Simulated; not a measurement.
MgSe: energy along a strain

MgSe, Fm-3m, a = 5.451 Å (as given, not relaxed at this level: 0.0 GPa). The program: PBEsol, PAW, 420 eV, Γ-centred 8×8×8 mesh on 2 atoms, Gaussian smearing 0.05 eV; no spin polarisation. Cell vectors (Å): 0.000 2.725 2.725; 2.725 0.000 2.725; 2.725 2.725 0.000. The cell is strained by x per cent times the pattern (0 0 0 0 0 1) in the order xx yy zz yz xz xy (engineering shears), with fractional coordinates held. y is the free energy over the start, V0 = 20.246 Å³/atom. Symmetry makes y even in x. Points with a strain past 8.5 % were computed too (2) and aren't used here.

```
x (%) y (meV/atom)
-5.00          6.81
 0.00          0.00
 1.25          0.42
 2.50          1.70
 3.75          3.83
 6.25         10.67
 7.50             ?
```

Question: Fit y = c2 x² + c4 x⁴ to the other rows, get the stiffness along the pattern, and predict the missing energy.

Answer: Least squares on the rows shown. y = 0.27152 x² + 4.1096×10⁻⁵ x⁴. The clamped-ion stiffness p·C·p = 2 × 2.715 eV × 160.2 / 20.246 Å³ = 43 GPa, which is C66 in these axes (C44 of the cubic crystal). At x = 7.50 the fit asked for gives 15.40 meV/atom. The run gave 15.40 meV/atom, the same to the digits shown.

Run times: 9 of the runs behind this (PBEsol single point; inputs of 2 atoms) took 1.2 to 2.7 s of wall time each (median 2.6 s), on one thread (processor not recorded). Launch command: `dft run input.yaml --threads 1 --pin off --max-ram 1228MiB --backend cpu --events-out ev --progress --plain --runs-dir out`. The program was a development build.
